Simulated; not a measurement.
LaMg2Pd: H interstitial

Level of theory: PBEsol, no spin polarisation, scalar-relativistic; plane waves to 420 eV (PAW set soft_2), k-mesh 3×3×2 shifted by half a step.

The relaxed host crystal (no gap at this level of theory):

```
CELL_PARAMETERS angstrom
2.14902 -5.18472 0.00000
2.14902 5.18472 0.00000
0.00000 0.00000 8.26082
ATOMIC_POSITIONS crystal
La 0.43882 0.56118 0.75000
La 0.56118 0.43882 0.25000
Mg 0.15241 0.84759 0.94583
Mg 0.84759 0.15241 0.05417
Mg 0.84759 0.15241 0.44583
Mg 0.15241 0.84759 0.55417
Pd 0.72284 0.27716 0.75000
Pd 0.27716 0.72284 0.25000
```

Supercell of 32 atoms, rows of the matrix [[2,2,0],[-1,-1,1],[1,-1,0]] times the cell vectors; H interstitial at (0.417, 0.583, 0.028) in fractions of the cell above. Atoms are relaxed at the host's cell, from a start shaken by 0.05 Å near the defect.

Q: How does the lattice relax around the defect?

A: Distances from the added H (Å), by shell of the perfect crystal:

| shell | perfect crystal | relaxed, charge 0 |
| --- | --- | --- |
| 2 Mg | 2.28 | 2.23 |
| 1 La | 2.31 | 2.32 |
| 1 Pd | 2.34 | 2.43 |
| 1 La | 2.37 | 2.31 |

```json
{"charge": "0", "gap of the cell on the mesh (eV)": "0.00"}
```

Formation energy of the neutral defect: -0.28 eV, taking atoms from and to the elements' standard states (no corrections for gases), so it belongs to those chemical potentials alone.

A negative value doesn't mean that the atoms enter by themselves: with the elements as reservoirs, compounds of them would form first.

Relaxed cell at charge 0:

```
LaMg2Pd H_i charge 0
1.0
     8.5961    0.0000    0.0000
    -4.2980    0.0000    8.2608
     0.0000  -10.3694    0.0000
La Mg Pd H
8 16 8 1
Direct
  0.6261 0.7541 0.9397
  0.8731 0.7506 0.4386
  0.1249 0.7516 0.9418
  0.3755 0.7507 0.4386
  0.3720 0.2459 0.0575
  0.6295 0.2513 0.5597
  0.8725 0.2468 0.0605
  0.1197 0.2513 0.5598
  0.7218 0.9456 0.6545
  0.9717 0.9453 0.1526
  0.2215 0.9450 0.6489
  0.4716 0.9453 0.1525
  0.2770 0.0560 0.3467
  0.5221 0.0541 0.8493
  0.7766 0.0552 0.3463
  0.0300 0.0540 0.8493
  0.4714 0.4449 0.3469
  0.7214 0.4452 0.8474
  0.9723 0.4466 0.3460
  0.2219 0.4452 0.8474
  0.5269 0.5557 0.6520
  0.7756 0.5544 0.1521
  0.0266 0.5551 0.6531
  0.2769 0.5544 0.1521
  0.6245 0.7510 0.2234
  0.8749 0.7506 0.7224
  0.1244 0.7507 0.2244
  0.3737 0.7505 0.7223
  0.3773 0.2566 0.7667
  0.6245 0.2507 0.2770
  0.8726 0.2472 0.7780
  0.1241 0.2507 0.2771
  0.2643 0.0300 0.9160
```

Caveats: small supercell, so energies and levels can be off by tenths of an eV; one random start near the defect, so other minima are possible.

Wall time of the runs, where recorded: PBEsol single point (32 atoms), 14 s; PBEsol cell relaxation (8 atoms), 44 s; PBEsol relaxation (33 atoms), 3.4 min. They ran on 8 threads of Intel Xeon Platinum 8259CL (Skylake/Cascade Lake). Launch command: `dft run input.yaml --threads 8 --pin off --max-ram 14336MiB --backend cpu --events-out ev --progress --plain --runs-dir out`. This isn't a like-for-like benchmark. The machines were shared, and the program was a development build.
